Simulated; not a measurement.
Crystal: I.

```xyz
1
Lattice="2.5383 -3.7066 0.0000 2.5383 3.7066 0.0000 -1.6209 0.0000 2.3811" Properties=species:S:1:pos:R:3 pbc="T T T"
I     1.7279    0.0000    1.1905
```

| Property | Result |
| --- | --- |
| Program | unnamed code |
| Task | relaxation of cell and atoms |
| Functional | PBE |
| Potentials or basis | all-electron LAPW, scalar-relativistic |
| Basis error allowed | 0.001 eV/atom |
| k mesh | 5 × 5 × 8 |
| Occupations | fermi-dirac, width 0.05 eV |
| Spin | no spin polarisation |

At the start: volume 44.81 Å³/atom.

Problem. Where does the relaxation end?

Solution. Over 11 steps the energy falls by 52.2 meV/atom and the volume is 52.08 Å³/atom (+16.2 %); space group C2/m (No. 12, to 0.05 Å).

The path:
| step | energy change (eV) | largest force (eV/Å) | volume (Å³) |
| --- | --- | --- | --- |
| 1 | 0.0000 | 0.0000 | 44.81 |
| 2 | -0.0231 | 0.0000 | 46.18 |
| 3 | -0.0320 | 0.0000 | 45.94 |
| 4 | -0.0445 | 0.0000 | 45.16 |
| 5 | -0.0485 | 0.0000 | 46.96 |
| 6 | -0.0508 | 0.0000 | 49.19 |
| 7 | -0.0514 | 0.0000 | 50.36 |
| 8 | -0.0516 | 0.0000 | 51.36 |
| 9 | -0.0517 | 0.0000 | 51.88 |
| 10 | -0.0517 | 0.0000 | 52.08 |
| 11 | -0.0522 | 0.0000 | 52.08 |

Final structure:
```yaml
crystal:
  lattice:
    - [2.45099, -4.57877, -0.14013]
    - [2.45099, 4.57877, -0.14013]
    - [-1.69654, 0.00000, 2.41737]
  atoms:
    - { symbol: I, position: [0.50000, 0.50000, 0.50000] }
```

Caveat: the k mesh is thin for a metal, which can move the energy by tens of meV per atom; the volume moved by over 15 %.

The PBE cell relaxation behind this needed 44 s (wall time) on one thread of Arm Neoverse V2, with a peak memory of 0.29 GiB. The command was `dft run input.yaml --threads 1 --pin off --max-ram 3072MiB --backend cpu --events-out ev --progress --plain --runs-dir out`. The host was shared, and the program was a development build.
